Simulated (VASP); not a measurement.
# MgTe (P6_3mc) in VASP: notebook

One crystal, MgTe, is run at these levels: BLYP+D3(BJ), BLYP+D4, PBE; tasks: relaxation of cell and atoms.

Program: VASP 6.6.1. These are calculated values, not measurements. Logs are shortened: lines on timing, memory, paths and dates and some standing lists are left out, and cuts for length are marked.

### Step 1. The crystal as given

The structure is hexagonal, space group P6_3mc (No. 186). Conventional cell: a = 4.520 Å, b = 4.520 Å, c = 7.330 Å, α = 90.00°, β = 90.00°, γ = 120.00°. Around Te (site symmetry 3m) lie 4 Mg at 2.74 to 2.82 Å. Mg (site symmetry 3m) has 4 Te at 2.74 to 2.82 Å as nearest neighbours.

### Step 2. Relaxation of cell and atoms, BLYP+D3(BJ)

The input, INCAR:

```
SYSTEM = MgTe
AGGAC = 1.0
AGGAX = 1.0
ALDAC = 0.0
ALDAX = 1.0
ALGO = Fast
EDIFF = 1E-7
EDIFFG = -0.005
ENCUT = 600
GGA = B5
IBRION = 2
ISIF = 3
ISMEAR = -1
IVDW = 12
LASPH = .TRUE.
LCHARG = .FALSE.
LREAL = .FALSE.
LWAVE = .FALSE.
NELM = 60
NSW = 40
PREC = Accurate
SIGMA = 0.05
VDW_A1 = 0.4298
VDW_A2 = 4.2359
VDW_S6 = 1.0
VDW_S8 = 2.6996
```

The input, KPOINTS:

```
k-points
0
G
  7 7 4
  0 0 0
```

The input, POSCAR:

```
MgTe
1.0
    4.5200000000      0.0000000000      0.0000000000
   -2.2600000000      3.9144348251      0.0000000000
    0.0000000000      0.0000000000      7.3300000000
Te Mg
2 2
Direct
    0.6666666667      0.3333333333      0.8850000000
    0.3333333333      0.6666666667      0.3850000000
    0.6666666667      0.3333333333      0.5000000000
    0.3333333333      0.6666666667      0.0000000000
```

Potentials or basis: VASP PAW PBE potentials, release 64 (Te, Mg).

Run with:

```bash
$ cat potpaw_PBE.64/Te/POTCAR potpaw_PBE.64/Mg/POTCAR > POTCAR
$ mpirun -np 1 vasp_std > vasp.out
```

OUTCAR:

```text
SYSTEM = MgTe
   EDIFF = 1E-7
   EDIFFG = -0.005
   ENCUT = 600
   GGA = B5
   IBRION = 2
   ISIF = 3
   ISMEAR = -1
   IVDW = 12
   LASPH = .TRUE.
   LREAL = .FALSE.
   NELM = 60
   NSW = 40
   PREC = Accurate
 IVDW          = 12

 ion  position               nearest neighbor table
   1  0.667  0.333  0.885-   4 2.74   4 2.74   4 2.74   3 2.82
   2  0.333  0.667  0.385-   3 2.74   3 2.74   3 2.74   4 2.82
   3  0.667  0.333  0.500-   2 2.74   2 2.74   2 2.74   1 2.82
   4  0.333  0.667  0.000-   1 2.74   1 2.74   1 2.74   2 2.82

  LATTYP: Found a hexagonal cell.
 ALAT       =     4.5200000000
 C/A-ratio  =     1.6216814159

  Lattice vectors:

 A1 = (   4.5200000000,   0.0000000000,   0.0000000000)
 A2 = (  -2.2600000000,   3.9144348251,   0.0000000000)
 A3 = (   0.0000000000,   0.0000000000,   7.3300000000)

Analysis of symmetry for initial positions (statically):
=====================================================================
 Subroutine PRICEL returns:
 Original cell was already a primitive cell.

 Routine SETGRP: Setting up the symmetry group for a
 hexagonal supercell.

 Subroutine GETGRP returns: Found 12 space group operations
 (whereof  6 operations were pure point group operations)
 out of a pool of 24 trial point group operations.

The static configuration has the point symmetry C_3v.
 The point group associated with its full space group is C_6v.

Analysis of symmetry for dynamics (positions and initial velocities):
=====================================================================
 Subroutine PRICEL returns:
 Original cell was already a primitive cell.

 Routine SETGRP: Setting up the symmetry group for a
 hexagonal supercell.

 Subroutine GETGRP returns: Found 12 space group operations
 (whereof  6 operations were pure point group operations)
 out of a pool of 24 trial point group operations.

The dynamic configuration has the point symmetry C_3v.
 The point group associated with its full space group is C_6v.

 Subroutine INISYM returns: Found 12 space group operations
 (whereof  6 operations are pure point group operations),
 and found     1 'primitive' translations

----------------------------------------------------------------------------------------

                                     Primitive cell

  volume of cell :     129.6915

  direct lattice vectors                    reciprocal lattice vectors
     4.520000000  0.000000000  0.000000000     0.221238938  0.127732360  0.000000000
    -2.260000000  3.914434825  0.000000000     0.000000000  0.255464721  0.000000000
     0.000000000  0.000000000  7.330000000     0.000000000  0.000000000  0.136425648

  length of vectors
     4.520000000  4.520000000  7.330000000     0.255464721  0.255464721  0.136425648

  position of ions in fractional coordinates (direct lattice)
     0.666666667  0.333333333  0.885000000
     0.333333333  0.666666667  0.385000000
     0.666666667  0.333333333  0.500000000
     0.333333333  0.666666667  0.000000000

  ion indices of the primitive-cell ions
   primitive index   ion index
                 1           1
                 2           2
                 3           3
                 4           4

----------------------------------------------------------------------------------------

 KPOINTS: k-points

Automatic generation of k-mesh.
 Grid dimensions read from file:
 generate k-points for:    7    7    4

 Generating k-lattice:

  Cartesian coordinates                     Fractional coordinates (reciprocal lattice)
     0.031605563  0.018247480  0.000000000     0.142857143  0.000000000  0.000000000
     0.000000000  0.036494960  0.000000000     0.000000000  0.142857143  0.000000000
     0.000000000  0.000000000  0.034106412     0.000000000  0.000000000  0.250000000

  Length of vectors
     0.036494960  0.036494960  0.034106412

  Shift w.r.t. Gamma in fractional coordinates (k-lattice)
     0.000000000  0.000000000  0.000000000

 Subroutine IBZKPT returns following result:
 ===========================================

 Found     24 irreducible k-points:

 Following reciprocal coordinates:
            Coordinates               Weight
  0.000000  0.000000  0.000000      1.000000
  0.142857  0.000000  0.000000      6.000000
  0.285714  0.000000  0.000000      6.000000
  0.428571  0.000000  0.000000      6.000000
  0.142857  0.142857  0.000000      6.000000
  0.285714  0.142857  0.000000     12.000000
[... 16 lines left out ...]
  0.428571  0.142857  0.500000      6.000000
  0.285714  0.285714  0.500000      6.000000
   k-points           NKPTS =     24   k-points in BZ     NKDIM =     24   number of bands    NBANDS=     12
   number of dos      NEDOS =    301   number of ions     NIONS =      4
   total plane-waves  NPLWV =  77760
   dimension x,y,z NGX =    36 NGY =   36 NGZ =   60
   dimension x,y,z NGXF=    72 NGYF=   72 NGZF=  120
   ions per type =               2   2
   NGX,Y,Z   is equivalent  to a cutoff of  13.24, 13.24, 13.61 a.u.
   NGXF,Y,Z  is equivalent  to a cutoff of  26.48, 26.48, 27.22 a.u.
 SYSTEM =  MgTe
   PREC   = accura    normal or accurate (medium, high low for compatibility)
   ISTART =      0    job   : 0-new  1-cont  2-samecut
   ICHARG =      2    charge: 1-file 2-atom 10-const
   ISPIN  =      1    spin polarized calculation?
   LNONCOLLINEAR =      F non collinear calculations
   LSORBIT =      F    spin-orbit coupling
   LASPH  =      T    aspherical Exc in radial PAW
   ENCUT  =  600.0 eV  44.10 Ry    6.64 a.u.   9.03  9.03 14.64*2*pi/ulx,y,z
   NELM   =     60;   NELMIN=  2; NELMDL= -5     # of ELM steps
   EDIFF  = 0.1E-06   stopping-criterion for ELM
   LREAL  =      F    real-space projection
   EDIFFG = -.5E-02   stopping-criterion for IOM
   NSW    =     40    number of steps for IOM
   IBRION =      2    ionic relax: 0-MD 1-quasi-New 2-CG
   NFREE  =      1    steps in history (QN), initial steepest desc. (CG)
   ISIF   =      3    stress and relaxation
   ISYM   =      2    0-nonsym 1-usesym 2-fastsym
   POTIM  = 0.5000    time-step for ionic-motion
   TEBEG  =    0.0;   TEEND  =   0.0 temperature during run
   PSTRESS=    0.0 pullay stress
   NELECT =      16.0000    total number of electrons
   NUPDOWN=      -1.0000    fix difference up-down
   EMIN   =  10.00;   EMAX   =-10.00  energy-range for DOS
   EFERMI =   0.00;   METHOD = LEGACY
   ISMEAR =    -1;   SIGMA  =   0.05  broadening in eV -4-tet -1-fermi 0-gaus
   EFERMI_NEDOS =   21; number of points for ismear=-14 and -15
   IALGO  =     68    algorithm
   IMIX   =      4    mixing-type and parameters
     AMIX     =   0.40;   BMIX     =  1.00
     AMIX_MAG =   1.60;   BMIX_MAG =  1.00
  volume/ion in A,a.u.               =      32.42       218.80
  Fermi-wavevector in a.u.,A,eV,Ry     =   0.814975  1.540080  9.036777  0.664184
  Thomas-Fermi vector in A             =   1.924979
   LORBIT       =      0    0 simple, 1 ext, 2 COOP (PROOUT), +10 PAW based schemes
   GGA     = B5    functional components
   LHFCALC =     F    Hartree Fock is set to
   AEXX    =    0.0000 exact exchange contribution
   IVDW    =    12    specifies the selected vdW correction
   LEPSILON=     F    determine dielectric tensor
   LRPA    =     F    only Hartree local field effects (RPA)
 conjugate gradient relaxation of ions
 non-spin polarized calculation
 RMM-DIIS sequential band-by-band and
  energy-cutoff  :      600.00
  volume of cell :      129.69
 maximum number of plane-waves:      4363
   NGX = 19   NGY = 19   NGZ = 29

--------------------------------------- Ionic step        1  -------------------------------------------

 number of electron      16.0000000 magnetization

 Free energy of the ion-electron system (eV)
  ---------------------------------------------------
  ext. energy  EPLUGINS =         0.00000000
  ---------------------------------------------------
  free energy    TOTEN  =       -10.83482398 eV

  energy without entropy =      -10.83482398  energy(sigma->0) =      -10.83482398

------------------------ aborting loop because EDIFF is reached ----------------------------------------

 Edisp (eV)   -2.78008

 E8    (eV) :    -2.0678

  FORCE on cell =-STRESS in cart. coord.  units (eV):
  Direction    XX          YY          ZZ          XY          YZ          ZX
  --------------------------------------------------------------------------------------
  -------------------------------------------------------------------------------------
  Total       0.12616     0.12616    -0.87629     0.00000     0.00000     0.00000
  in kB       1.55852     1.55852   -10.82546     0.00000     0.00000     0.00000
  external pressure =       -2.57 kB  Pullay stress =        0.00 kB
[... 103 lines left out ...]
  FREE ENERGIE OF THE ION-ELECTRON SYSTEM (eV)
  ---------------------------------------------------
  free  energy   TOTEN  =       -13.6266286996 eV

  energy  without entropy=      -13.6266286995  energy(sigma->0) =      -13.62662870

[... ionic steps 4 to 7 ...]

--------------------------------------- Ionic step        8  -------------------------------------------

 number of electron      16.0000000 magnetization

------------------------ aborting loop because EDIFF is reached ----------------------------------------

 Edisp (eV)   -2.80975

 E8    (eV) :    -2.0904
[... 73 lines left out ...]
  energy  without entropy=      -13.6315433904  energy(sigma->0) =      -13.63154339

--------------------------------------- Ionic step       10  -------------------------------------------

 number of electron      16.0000000 magnetization

 Free energy of the ion-electron system (eV)
  ---------------------------------------------------
  ext. energy  EPLUGINS =         0.00000000
  ---------------------------------------------------
  free energy    TOTEN  =       -10.82548304 eV

  energy without entropy =      -10.82548304  energy(sigma->0) =      -10.82548304

 E-fermi :   3.6773     XC(G=0):  -7.4755

 val. band max:        2.6535591714   @ k =   0.0000   0.0000   0.0000
 cond. band min:       5.4511998242   @ k =   0.0000   0.0000   0.0000
 fundamental gap:      2.7976406528
 Fermi energy:         3.6773233904

 k-point     1 :       0.0000    0.0000    0.0000
  band No.  band energies     occupation
      1      -7.7184      2.00000
      2      -7.0684      2.00000
      3      -0.7173      2.00000
      4       2.1605      2.00000
      5       2.1605      2.00000
      6       2.6258      2.00000
      7       2.6536      2.00000
      8       2.6536      2.00000
      9       5.4512      0.00000
     10       5.8543      0.00000
     11       8.0813      0.00000
     12       8.0813      0.00000
[... 378 lines left out ...]
  FREE ENERGIE OF THE ION-ELECTRON SYSTEM (eV)
  ---------------------------------------------------
  free  energy   TOTEN  =       -13.6316360531 eV

  energy  without entropy=      -13.6316360531  energy(sigma->0) =      -13.63163605

 reached required accuracy - stopping structural energy minimisation
```

Wall time 7.2 min (1 thread of AMD EPYC 9R45 (Zen 5), shared host); peak memory 0.28 GiB.

What came out:

| Property | Result |
| --- | --- |
| Free energy | -13.6316 eV |
| Relaxed volume | 32.18 Å³/atom |
| Relaxed cell | a = 4.496 Å, b = 4.496 Å, c = 7.352 Å, α = 90.00°, β = 90.00°, γ = 120.00° |
| Space group after relaxing (to 0.05 Å) | P6_3mc (No. 186) |
| Energy gained by relaxing | 4.2 meV/atom |
| Ionic steps | 10 |
| Pressure after relaxing | 0.0 GPa |
| Band gap on the k mesh | 2.80 eV, direct |
| Dispersion energy per atom | -0.702 eV |

The path:
```
step  energy change (eV)  largest force (eV/Å)  pressure (GPa)  volume (Å³)
   1              0.0000                0.2466           -0.26       129.69
   2             -0.0117                0.0694            0.00       128.71
   3             -0.0117                0.0559            0.02       128.65
   4             -0.0131                0.0470            0.02       128.64
   5             -0.0159                0.0181            0.03       128.60
   6             -0.0153                0.0493            0.04       128.51
   7             -0.0167                0.0093            0.04       128.57
   8             -0.0167                0.0109            0.04       128.56
   9             -0.0166                0.0138           -0.06       128.89
  10             -0.0167                0.0003            0.00       128.70
```

Final structure:
```
Te Mg
1.0
     4.49595    0.00000    0.00000
    -2.24798    3.89361    0.00000
     0.00000    0.00000    7.35204
Te Mg
2 2
Cartesian
  2.2480 1.2979 6.4701
  0.0000 2.5957 2.7941
  2.2480 1.2979 3.7124
  0.0000 2.5957 0.0364
```

Caveat: the PAW data sets were made with another functional, which shifts forces and pressure a little; spin-orbit coupling is left out, which moves the levels of the heavy elements. As with any semilocal functional, this BLYP gap is likely too small.

### Step 3. Relaxation of cell and atoms, BLYP+D4

The input, INCAR:

```
PREC     = Accurate       # precision mode
ENCUT    = 600            # plane-wave cutoff, eV
EDIFF    = 1E-6           # SCF threshold, eV
ISMEAR   = -1             # smearing method
SIGMA    = 0.05           # smearing width, eV
LREAL    = F              # projectors in reciprocal space
LASPH    = T              # aspherical terms in the spheres
NELM     = 60             # most SCF steps
ALGO     = Fast           # electronic algorithm
ISIF     = 3              # what is computed and relaxed
LWAVE    = F              # write WAVECAR
LCHARG   = F              # write CHGCAR
GGA      = B5             # functional
ALDAX    = 1.0          
AGGAX    = 1.0          
AGGAC    = 1.0          
ALDAC    = 0.0          
IVDW     = 13             # dispersion correction
VDW_S6   = 1.0          
VDW_S8   = 2.34076671   
VDW_A1   = 0.44488865   
VDW_A2   = 4.0933009    
IBRION   = 2              # ionic algorithm
NSW      = 40             # ionic steps
EDIFFG   = -0.01          # ionic threshold
```

The input, KPOINTS:

```
Automatic mesh
0
Gamma
  7 7 4
```

POSCAR is that of step 2.

Potentials or basis: VASP PAW PBE potentials, release 64 (Te, Mg).

Run with:

```bash
$ cat potpaw_PBE.64/Te/POTCAR potpaw_PBE.64/Mg/POTCAR > POTCAR
$ mpirun -np 1 vasp_std > vasp.out
```

OUTCAR:

```text
PREC = Accurate
   ENCUT = 600
   EDIFF = 1E-6
   ISMEAR = -1
   LREAL = F
   LASPH = T
   NELM = 60
   ISIF = 3
   GGA = B5
   IVDW = 13
   IBRION = 2
   NSW = 40
   EDIFFG = -0.01

 ion  position               nearest neighbor table
   1  0.667  0.333  0.885-   4 2.74   4 2.74   4 2.74   3 2.82
   2  0.333  0.667  0.385-   3 2.74   3 2.74   3 2.74   4 2.82
   3  0.667  0.333  0.500-   2 2.74   2 2.74   2 2.74   1 2.82
   4  0.333  0.667  0.000-   1 2.74   1 2.74   1 2.74   2 2.82

  LATTYP: Found a hexagonal cell.
 ALAT       =     4.5200000000
 C/A-ratio  =     1.6216814159

  Lattice vectors:

 A1 = (   4.5200000000,   0.0000000000,   0.0000000000)
 A2 = (  -2.2600000000,   3.9144348251,   0.0000000000)
 A3 = (   0.0000000000,   0.0000000000,   7.3300000000)

Analysis of symmetry for initial positions (statically):
=====================================================================
 Subroutine PRICEL returns:
 Original cell was already a primitive cell.

 Routine SETGRP: Setting up the symmetry group for a
 hexagonal supercell.

 Subroutine GETGRP returns: Found 12 space group operations
 (whereof  6 operations were pure point group operations)
 out of a pool of 24 trial point group operations.

The static configuration has the point symmetry C_3v.
 The point group associated with its full space group is C_6v.
[... 146 lines left out ...]
   LEPSILON=     F    determine dielectric tensor
   LRPA    =     F    only Hartree local field effects (RPA)
 conjugate gradient relaxation of ions
 non-spin polarized calculation
 RMM-DIIS sequential band-by-band and
  energy-cutoff  :      600.00
  volume of cell :      129.69
 maximum number of plane-waves:      4363
   NGX = 19   NGY = 19   NGZ = 29

--------------------------------------- Ionic step        1  -------------------------------------------

 number of electron      16.0000000 magnetization

 Free energy of the ion-electron system (eV)
  ---------------------------------------------------
  ext. energy  EPLUGINS =         0.00000000
  ---------------------------------------------------
  free energy    TOTEN  =       -10.83482538 eV

  energy without entropy =      -10.83482538  energy(sigma->0) =      -10.83482538

------------------------ aborting loop because EDIFF is reached ----------------------------------------

  DFT-D4 for vdW energy calculation

  Edisp (eV):   -2.01776
[... 243 lines left out ...]
--------------------------------------- Ionic step        7  -------------------------------------------

 number of electron      16.0000002 magnetization

 Free energy of the ion-electron system (eV)
  ---------------------------------------------------
  ext. energy  EPLUGINS =         0.00000000
  ---------------------------------------------------
  free energy    TOTEN  =       -10.90649996 eV

  energy without entropy =      -10.90649996  energy(sigma->0) =      -10.90649996

 E-fermi :   3.4654     XC(G=0):  -7.3753

 val. band max:        2.4418192337   @ k =   0.0000   0.0000   0.0000
 cond. band min:       5.1008758158   @ k =   0.0000   0.0000   0.0000
 fundamental gap:      2.6590565820
 Fermi energy:         3.4653766945

 k-point     1 :       0.0000    0.0000    0.0000
  band No.  band energies     occupation
      1      -7.8280      2.00000
      2      -7.2176      2.00000
      3      -0.8222      2.00000
      4       1.9649      2.00000
      5       1.9649      2.00000
      6       2.4181      2.00000
      7       2.4418      2.00000
      8       2.4418      2.00000
      9       5.1009      0.00000
     10       5.5727      0.00000
     11       7.8349      0.00000
     12       7.8349      0.00000
[... 378 lines left out ...]
  FREE ENERGIE OF THE ION-ELECTRON SYSTEM (eV)
  ---------------------------------------------------
  free  energy   TOTEN  =       -12.8749451238 eV

  energy  without entropy=      -12.8749451238  energy(sigma->0) =      -12.87494512

 reached required accuracy - stopping structural energy minimisation
```

Run time: 4.6 min. Hardware: 1 thread of AMD EPYC 9R45 (Zen 5), shared host; peak memory 0.27 GiB.

What came out:

* Free energy: -12.8749 eV
* Relaxed volume: 33.09 Å³/atom
* Relaxed cell: a = 4.539 Å, b = 4.539 Å, c = 7.417 Å, α = 90.00°, β = 90.00°, γ = 120.00°
* Space group after relaxing (to 0.05 Å): P6_3mc (No. 186)
* Energy gained by relaxing: 5.6 meV/atom
* Ionic steps: 7
* Pressure after relaxing: 0.0 GPa
* Largest force after relaxing: 0.005 eV/Å
* Band gap on the k mesh: 2.66 eV, direct
* Dispersion energy per atom: -0.492 eV

Forces on the atoms (eV/Å):
```
Te   0.000  0.000  0.005
Te   0.000  0.000  0.005
Mg   0.000  0.000 -0.005
Mg   0.000  0.000 -0.005
```

Step by step:
```
step  energy change (eV)  largest force (eV/Å)  pressure (GPa)  volume (Å³)
   1              0.0000                0.2459            0.87       129.69
   2             -0.0171                0.0722           -0.17       133.01
   3             -0.0171                0.0823           -0.12       132.81
   4             -0.0187                0.0553           -0.04       132.52
   5             -0.0203                0.0135            0.17       131.83
   6             -0.0213                0.0106            0.12       131.98
   7             -0.0224                0.0051            0.02       132.35
```

Final structure:
```yaml
crystal:
  lattice:
    - [4.53907, 0.00000, 0.00000]
    - [-2.26954, 3.93095, 0.00000]
    - [0.00000, 0.00000, 7.41731]
  atoms:
    - { symbol: Te, position: [0.66667, 0.33333, 0.88010] }
    - { symbol: Te, position: [0.33333, 0.66667, 0.38010] }
    - { symbol: Mg, position: [0.66667, 0.33333, 0.50490] }
    - { symbol: Mg, position: [0.33333, 0.66667, 0.00490] }
```

Caveat: the PAW data sets were made with another functional, which shifts forces and pressure a little; spin-orbit coupling is left out, which moves the levels of the heavy elements. As with any semilocal functional, this BLYP gap is likely too small.

(Continued in part 2 of 2.)
